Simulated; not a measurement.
Crystal: ZrPbO3.

```xyz
5
Lattice="4.2089 0.0000 0.0000 0.0000 4.2089 0.0000 0.0000 0.0000 4.2089" Properties=species:S:1:pos:R:3 pbc="T T T"
Pb    2.1045    2.1045    2.1045
Zr    0.0000    0.0000    0.0000
O     0.0000    2.1045    0.0000
O     0.0000    0.0000    2.1045
O     2.1045    0.0000    0.0000
```

The cell is a database's computed one.

```yaml
Program: an electronic-structure code
Task: single point
Functional: PBE
Potentials_or_basis: built-in PAW
Cutoff: "420 eV (not typed: the program's choice for these potentials)"
k_mesh: 6 × 6 × 6
Occupations: fermi-dirac, width 0.05 eV
Spin: no spin polarisation
```

On this cell: pressure -2.4 GPa; largest force zero by symmetry; band gap on the k mesh 2.29 eV, indirect (least direct gap 2.43 eV).

The same run follows on a disturbed copy (atoms moved at random, drawn with an rms of 0.05 Å):

```xyz
5
Lattice="4.2089 0.0000 0.0000 0.0000 4.2089 0.0000 0.0000 0.0000 4.2089" Properties=species:S:1:pos:R:3 pbc="T T T"
Pb    2.1019    2.1062    2.1080
Zr   -0.0149    0.0194    0.0196
O    -0.0338    2.0994    0.0103
O     0.0456    0.0387    2.0588
O     2.1049    0.0135    0.0383
```

Q: What does the disturbed cell give?

A: The energy moves by +6.7 meV/atom; pressure -2.1 GPa; largest force 0.841 eV/Å; band gap on the k mesh 2.28 eV, indirect (least direct gap 2.43 eV).

Forces on the atoms (eV/Å):
```
Pb  -0.055 -0.058 -0.078
Zr   0.101 -0.165 -0.378
O    0.026  0.336 -0.181
O   -0.028 -0.065  0.838
O   -0.044 -0.048 -0.201
```

Stress tensor (GPa, compression positive):
```
-2.17 -0.02 -0.01
-0.02 -2.21 -0.04
-0.01 -0.04 -1.84
```

Caveats: spin-orbit coupling is left out, which as a rule narrows the gap of such compounds by several tenths of an eV.

A k mesh can miss the band edges.

Of two timed runs behind this (PBE single point; inputs of 5 atoms), the shorter took 1.1 s of wall time and the longer 11 s, on 2 threads of Arm Neoverse V2. Launch command: `dft run input.yaml --threads 2 --pin off --max-ram 5120MiB --backend cpu --events-out ev --progress --plain --runs-dir out`. The hosts were shared, and the program was a development build.
